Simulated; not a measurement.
The system is Cu3Ge.

```
Ge Cu
1.0
     2.72837    0.00000    0.00000
    -1.36419    2.36284    0.00000
     0.00000    0.00000    8.26948
Ge Cu
1 3
Direct
  0.00000 0.00000 0.00000
  0.66667 0.33333 0.25769
  0.66667 0.33333 0.74231
  0.00000 0.00000 0.50000
```

The cell comes from a database or a generator and needn't be the stable form of this composition.

Base run:

```yaml
Program: an electronic-structure code
Functional: r2SCAN
Potentials_or_basis: all-electron LAPW, scalar-relativistic
Cutoff: 274 eV (chosen from the basis error)
Basis_error_allowed: 0.002 eV/atom
k_mesh: 11 × 11 × 4
Occupations: fermi-dirac, width 0.05 eV
Spin: no spin polarisation
```

Its results: pressure -4.0 GPa; largest force 0.019 eV/Å.

Problem. The run is repeated on the same cell with these changes: functional from r2SCAN to PBEsol. What comes out?

Solution. Pressure -5.6 GPa; largest force 0.036 eV/Å.

Wall time of the runs with 4 atoms in the input: PBEsol band structure, 98 s; r2SCAN band structure, 1.8 min. They ran on 2 threads of Intel Xeon at 2.5 GHz (Skylake/Cascade Lake). This isn't a like-for-like benchmark. The hosts were shared with other jobs. The program was a development build.
